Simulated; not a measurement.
Space group Cm (No. 8). a = 4.341 Å, b = 2.506 Å, c = 3.606 Å, α = 90.00°, β = 114.07°, γ = 90.00°
```csv
atom,site,symmetry,x,y,z
B,2a,m,0.0086,0.0000,0.0061
N,2a,m,0.1755,0.5000,0.0070
```

Equation of state of this BN structure (not necessarily the ground state), with shape and atoms relaxed at each volume where symmetry leaves them free. Theory: DFT PBE+D3(BJ), scalar-relativistic, plane waves, PAW.

Plane waves to 420 eV, a k mesh through Γ of 12×12×12 on the computed 2-atom cell and Gaussian smearing (0.02 eV); no spin polarisation.

| V (Å³/atom) | E − E(largest V) (meV/atom) | P (GPa) | gap on mesh (eV) |
| --- | --- | --- | --- |
| 7.880 | 12.99 | 6.72 | 3.88 |
| 8.149 | 3.87 | 4.25 | 3.97 |
| 8.418 | -1.60 | 2.38 | 4.06 |
| 8.686 | -4.36 | 0.99 | 4.14 |
| 8.955 | -5.13 | -0.01 | 4.20 |
| 9.224 | -4.54 | -0.68 | 4.26 |
| 9.492 | -3.00 | -1.14 | 4.31 |
| 9.850 | 0.00 | -1.51 | 4.38 |

Q: Fit a third-order Birch–Murnaghan equation to E(V).

A: V0 = 8.96 Å³/atom, B0 = 28 GPa, B0' = 11.1. B0' is unusual or poorly fixed by this range.

This form isn't the usual stable structure of the compound.

Cost: 7 of the runs behind this (PBE+D3(BJ) fixed-volume relaxation; inputs of 2 atoms) took 49 to 64 s of wall time each (median 57 s), on one thread of Arm Neoverse V1. Launch command: `dft run input.yaml --threads 1 --pin off --max-ram 2560MiB --backend cpu --events-out ev --progress --plain --runs-dir out`. The hosts were shared, and the program was a development build.
